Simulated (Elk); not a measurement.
A run of Elk 11.2.3 (patched build):

run.py

```python
from ase.io import read
from dftd3.ase import DFTD3
from dftd4.ase import DFTD4
from ase.calculators.elk import ELK, ElkProfile

atoms = read("Li2O.xyz", format="extxyz")
params = {
    'tasks': [[0]],
    'xctype': 20,
    'ngridk': [8, 8, 8],
    'rgkmax': 10.0,
    'gmaxvr': 20.0,
    'lmaxapw': 10,
    'lmaxo': 8,
    'nrmtscf': 1.5,
    'nxlo': 2,
    'lorbcnd': True,
    'nempty': 8,
    'epspot': 1e-06,
    'epsengy': 1e-05,
    'maxscl': 120,
    'stype': 3,
    'swidth': 0.001837466,
    'tforce': True,
}
atoms.calc = ELK(profile=ElkProfile(command="elk", sppath="./"), directory=".", **params)
print("forces (eV/A)")
print(atoms.get_forces().round(5))
print("energy (eV)", atoms.get_potential_energy())
for name, calc in [('D3', DFTD3(method='pbe', damping='d3zero')), ('D3(BJ)', DFTD3(method='pbe', damping='d3bj')), ('D4', DFTD4(method='pbe'))]:
    copy = atoms.copy()
    copy.calc = calc
    print("dispersion", name, "energy (eV)", copy.get_potential_energy())
print("Fermi level (eV)", atoms.calc.get_fermi_level())
```

Potentials or basis: APW+lo converged.

The run is started by

```bash
$ OMP_NUM_THREADS=4 python run.py
```

Hardware: 4 threads of Arm Neoverse V2, on a shared host.

Problem. Estimate the wall time of this run.

Solution. Run time: 4.4 min on 4 threads of Arm Neoverse V2, with other jobs on the host. Counts: points 7.
